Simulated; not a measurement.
SiB6:

```
CELL_PARAMETERS angstrom
4.13000 0.00000 0.00000
0.00000 4.13000 0.00000
0.00000 0.00000 4.13000
ATOMIC_POSITIONS crystal
Si 0.00000 0.00000 0.00000
B 0.50000 0.50000 0.79000
B 0.50000 0.50000 0.21000
B 0.50000 0.79000 0.50000
B 0.79000 0.50000 0.50000
B 0.50000 0.21000 0.50000
B 0.21000 0.50000 0.50000
```

Base run:

```yaml
Program: an electronic-structure code
Functional: PBEsol
Dispersion: D3(BJ)
Potentials_or_basis: built-in PAW
Cutoff: 420 eV
Density_cutoff: 1680 eV
k_mesh: 7 × 7 × 7
Occupations: gaussian, width 0.05 eV
Spin: no spin polarisation
```

Its results: band gap on the k mesh 0.48 eV, indirect (least direct gap 1.43 eV); pressure -1.0 GPa; largest force 2.619 eV/Å.

Q: The run is repeated on the same cell with these changes: dispersion from D3(BJ) to none. What comes out?

A: Band gap on the k mesh 0.48 eV, indirect (least direct gap 1.43 eV); pressure 1.7 GPa; largest force 2.624 eV/Å.

Dispersion adds attraction, which lowers the pressure at fixed volume and, as a term added to the energy, leaves the levels alone.

Caveats: the PAW data sets come from PBE, with cores solved anew for the run's functional, which leaves a small shift of forces and pressure; forces of over 1 eV/Å show positions far from the minimum, so gaps and moduli don't describe the material at rest; the k mesh misses the band edges, so the gap on the mesh is wider than the one along the path (some runs); odd divisions of the mesh miss points on the zone boundary, where band edges often lie, so the gap on the mesh can be too wide (some runs).

Not every run made on this cell is shown here.

Wall times with 7 atoms in the input: PBEsol single point, 0.48 s; PBEsol+D3(BJ) band structure, 1.2 s. They ran on 4 threads of Arm Neoverse V2. Launch command: `dft run input.yaml --threads 4 --pin off --max-ram 11264MiB --backend cpu --events-out ev --progress --plain --runs-dir out`. The times give a sense of scale, and aren't a controlled comparison. The hosts were shared, so the times are rough. The program was a development build.
